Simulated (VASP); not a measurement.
**Ga3Se: equation of state with PBEsol**

The system is Ga3Se.

```
Se Ga
1.0
     4.43246    0.00000    0.00000
     0.00000    4.43246    0.00000
     0.00000    0.00000    4.43246
Se Ga
1 3
Direct
  0.00000 0.00000 0.00000
  0.50000 0.50000 0.00000
  0.50000 0.00000 0.50000
  0.00000 0.50000 0.50000
```

The cell comes from a database or a generator and needn't be the stable form of this composition.

```
Program                : VASP 6.6.1
Task                   : equation of state
Functional             : PBEsol
Potentials or basis    : VASP PAW PBE potentials, release 64 (Se, Ga_d)
Cutoff                 : 520 eV
k mesh                 : 6 × 6 × 6
Occupations            : fermi-dirac, width 0.05 eV
Spin                   : no spin polarisation
Ladder                 : free
Further INCAR settings : ALGO = Normal; EDIFF = 1e-07; NBANDS = 30
```

| Property | Result |
| --- | --- |
| Equilibrium volume | 19.97 Å³/atom (rough: see the caveat) |
| Bulk modulus | 51 GPa (rough) |

Energy against volume, from the lowest point:
| volume (Å³/atom) | energy (meV/atom) |
| --- | --- |
| 20.465 | 0.00 |
| 20.900 | 4.45 |
| 21.335 | 11.18 |
| 21.771 | 19.92 |
| 22.206 | 30.42 |
| 22.642 | 42.45 |
| 23.077 | 55.83 |

All runs of the series together: 3.6 min on 1 thread of AMD EPYC 9R45 96-Core Processor (Zen 5) (shared host).

Caveat: the minimum lies near or beyond the end of the volumes run; the PAW data sets were made with another functional, which shifts forces and pressure a little.
